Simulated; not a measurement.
Run this with the program through its Python package and show what comes out.

`xc_cdte.py`:
```python
import csv

import dft as az

crystal = (
    az.Lattice.of((4.624026, 0.0, 0.0), (-2.312013, 4.004524, 0.0), (0.0, 0.0, 10.500072))
    .atom('Cd', (0.506117, 0.0, 1 / 3))
    .atom('Cd', (0.0, 0.506117, 2 / 3))
    .atom('Cd', (0.493883, 0.493883, 0.0))
    .atom('Te', (0.502643, 0.0, 5 / 6))
    .atom('Te', (0.0, 0.502643, 1 / 6))
    .atom('Te', (0.497357, 0.497357, 0.5))
)

model = (
    crystal.calculation()
    .kpoints(6, 6, 2)
    .occupations('Fermi-Dirac', width=50 * az.meV)
    .pseudopotentials('paw')
)

rows = []
for value in ['lda', 'blyp', 'pbesol']:
    r = model.functional(value).run().report
    rows.append((value, r['free_energy_ev'] / len(r['lattice']['sites']), r['n_iterations'], r['n_kpoints']))

with open('xc.csv', 'w', newline='') as handle:
    writer = csv.writer(handle)
    writer.writerow(['functional', 'F/atom (eV)', 'iterations', 'k-points'])
    writer.writerows([round(v, 5) if isinstance(v, float) else v for v in row] for row in rows)
print(open('xc.csv').read())
```

Running `python xc_cdte.py` prints:
```text
DeckWarning: basis.ecutwfc = 420 eV, auto-derived from the records' recommended cutoffs: set by Cd (normal level)
functional,F/atom (eV),iterations,k-points
lda,-7472.7748,7,14
blyp,-7634.01296,7,14
pbesol,-7543.06667,6,14
```
(Warnings from the package without file and line.)

Caveats:
- BLYP can be off by several per cent in the lattices of metals, and by several GPa in the pressure at a fixed cell.
- The mesh is modest for a metal, so energies can be off by several to tens of meV an atom and pressures by half a GPa or more; differences at equal mesh fare better.
- This cell is a computed structure, which may not be the phase found in nature.
- Total energies of different functionals can't be compared; pressures, moments and gaps at this one structure can.
- The whole script took 54 s on 1 thread of Arm Neoverse N1, with other jobs on the host, peak memory 0.5 GiB.
